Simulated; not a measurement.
## YCo2Ge2: a prediction, then the measurements

These are results of an electronic-structure code, DFT PBE, scalar-relativistic, plane waves, PAW, not measurements.

Settings: cutoff 420 eV, Γ-centred mesh 12×12×12 on the computed 5-atom cell, Gaussian smearing of 0.10 eV; no spin polarisation.

Relaxed structure, symmetry kept:

```cif
data_structure
_symmetry_space_group_name_H-M 'I4/mmm'
_symmetry_Int_Tables_number 139
_cell_length_a 3.9550
_cell_length_b 3.9550
_cell_length_c 10.1487
_cell_angle_alpha 90.000
_cell_angle_beta 90.000
_cell_angle_gamma 90.000
_cell_volume 158.75
loop_
_atom_site_label
_atom_site_type_symbol
_atom_site_symmetry_multiplicity
_atom_site_Wyckoff_symbol
_atom_site_fract_x
_atom_site_fract_y
_atom_site_fract_z
_atom_site_occupancy
Y1 Y 2 a 0.00000 0.00000 0.00000 1
Co1 Co 4 d 0.00000 0.50000 0.25000 1
Ge1 Ge 4 e 0.50000 0.50000 0.12789 1
```

- Space group: I4/mmm (No. 139)
- Volume per atom: 15.87 Å³
- Formation energy from the elements' standard states (uncorrected): -0.613 eV/atom
- Kohn–Sham band gap: none (metal)
- Density of states at the Fermi level: 3.01 states/eV per cell
- Löwdin character within 0.5 eV of the Fermi level: Co 3d 61 %, Y 4d 19 %, Ge 4p 14 %
- Bader charges (e): Y (1 in the cell) 1.63, Co (2 in the cell) -0.30, Ge (2 in the cell) -0.52

Spin polarisation was left out, and a magnetic state may lie lower.

A ferromagnetic start lost its moments in a first run, so spin was left out; other magnetic orders weren't tried.

**What was measured.**

“Thermodynamic and transport properties of single crystalline RCo2Ge2 (R = Y, La-Nd, Sm-Tm)”, 2013, arxiv:1311.3321 reports, for a powder of YCo2Ge2 at 300 K: lattice constant a 3.97 ± 0.008 Å; lattice constant c 10.06 ± 0.02 Å.

A measured lattice constant a of YCo2Ge2 is 3.97 Å (300 K; powder; the paper above); the calculated 3.955 Å misses it by -0.4 %. The measured value has few digits, which limits the comparison. A measured lattice constant c of YCo2Ge2 is 10.06 Å (300 K; powder; the paper above); the calculated 10.149 Å misses it by +0.9 %. The calculation is for 0 K without zero-point motion. The calculated magnetic order may not be the real one, and cell, gap and energy hang on it, so these differences aren't the functional's alone.

Cost: 1 run of about 3.9 core-minutes, on Intel Xeon Platinum 8488C (Sapphire Rapids) (shared hosts).